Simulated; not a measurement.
ZrH2:

```xyz
3
Lattice="0.0000 2.4092 2.4092 2.4092 0.0000 2.4092 2.4092 2.4092 0.0000" Properties=species:S:1:pos:R:3 pbc="T T T"
Zr    0.0000    0.0000    0.0000
H     1.2046    1.2046    1.2046
H     3.6138    3.6138    3.6138
```

The cell is a database's computed one.

```yaml
Program: an electronic-structure code
Task: single point
Functional: PBEsol
Potentials_or_basis: built-in PAW
Cutoff: "420 eV (not typed: the program's choice for these potentials)"
k_mesh: 10 × 10 × 10
Occupations: fermi-dirac, width 0.05 eV
Spin: no spin polarisation
```

On this cell: pressure -4.6 GPa; largest force zero by symmetry; band gap on the k mesh none (metal or under the smearing width).

The same run follows on a disturbed copy (atoms moved at random, drawn with an rms of 0.05 Å):

```xyz
3
Lattice="0.0000 2.4092 2.4092 2.4092 0.0000 2.4092 2.4092 2.4092 0.0000" Properties=species:S:1:pos:R:3 pbc="T T T"
Zr   -0.0413    0.0069   -0.0045
H     1.2176    1.2042    1.2156
H     3.5711    3.5908    3.6315
```

Question: What does the disturbed cell give?

Answer: The energy (extrapolated to zero smearing) moves by +3.4 meV/atom; pressure -4.5 GPa; largest force 0.297 eV/Å; band gap on the k mesh none (metal or under the smearing width).

Forces on the atoms (eV/Å):
```
Zr   0.198 -0.159  0.154
H   -0.248  0.027 -0.062
H    0.049  0.132 -0.093
```

Stress tensor (GPa, compression positive):
```
-4.51  0.10 -0.38
 0.10 -4.51 -1.22
-0.38 -1.22 -4.51
```

Caveats: the PAW data sets come from PBE, with cores solved anew for the run's functional, which leaves a small shift of forces and pressure.

Timing: of two timed runs behind this (PBEsol single point; inputs of 3 atoms), the shorter took 0.66 s of wall time and the longer 5.2 s, on 2 threads of Arm Neoverse V2. Launch command: `dft run input.yaml --threads 2 --pin off --max-ram 5632MiB --backend cpu --events-out ev --progress --plain --runs-dir out`. The hosts were shared with other jobs. The program was a development build.
